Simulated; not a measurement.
Runs of the program on NiSe (Sederholmite). The structure is hexagonal, space group P6_3/mmc (No. 194). Conventional cell: a = 3.661 Å, b = 3.661 Å, c = 5.356 Å, α = 90.00°, β = 90.00°, γ = 120.00°. Around Se (site symmetry -6m2) lie 6 Ni at 2.50 Å. Ni (site symmetry -3m) has 6 Se at 2.50 Å and 2 Ni at 2.68 Å as nearest neighbours.

```tsv
task	level	cell	k mesh	cutoff (eV)	smearing	points for each segment of the path	mesh quality	gap on the mesh (eV)	pressure (GPa)	moment (μB)	relaxed volume (Å³/atom)
relaxation of cell and atoms	BLYP+D3(BJ)	relaxed	8 × 8 × 5	420	fermi-dirac 0.05 eV	-	not flagged	none	0.0	0.00	15.36
single point	PBE	as given	8 × 8 × 5	420	gaussian 0.03 eV	-	not flagged	none	-0.2	0.00	-
relaxation of cell and atoms	BLYP+D4	relaxed	8 × 8 × 5	420	fermi-dirac 0.05 eV	-	not flagged	-	0.0	0.00	15.51
single point	PBE	as given	8 × 8 × 5	420	gaussian 0.029 eV	-	not flagged	none	-0.2	0.00	-
band structure	r2SCAN0	as given	4 × 4 × 3	500	fermi-dirac 0.05 eV	4	coarse	1.02	(b)	(a)	-
```

Alike in all rows: potentials or basis built-in PAW; spin collinear, ferromagnetic start.

Question: Fill in the values left out.

Answer: (a) 4.00; (b) 14.1.

Caveats: some runs use coarse meshes; the starting moments weren't kept (some runs); the PAW data sets come from PBE, with cores solved anew for the run's functional, which leaves a small shift of forces and pressure (some runs); the plane-wave basis is chosen anew once the cell has moved, so the energies of steps on either side of that aren't comparable (some runs); pairwise dispersion overbinds metals, which lowers pressure and volume (some runs); the magnetic or orbital state may not be the lowest (some runs); the thresholds are loose for stress (some runs).

A k mesh can miss the band edges, and the runs leave out spin-orbit coupling on Se.

A gap of «none» marks a metal or a gap under the smearing width.

Wall-clock times with 4 atoms in the input: PBE single point (2 runs), 5.1 to 6.1 s each; BLYP+D4 cell relaxation, 17 s; BLYP+D3(BJ) cell relaxation, 17 s; r2SCAN0 band structure, 15 min. They ran on 2 threads of Intel Xeon 6975P-C (Granite Rapids) or Intel Xeon Platinum 8375C (Ice Lake). Launch command: `dft run input.yaml --threads 2 --pin off --max-ram 5632MiB --backend cpu --events-out ev --progress --plain --runs-dir out`. The times give a sense of scale, and aren't a controlled comparison. The hosts were shared, and the program was a development build.
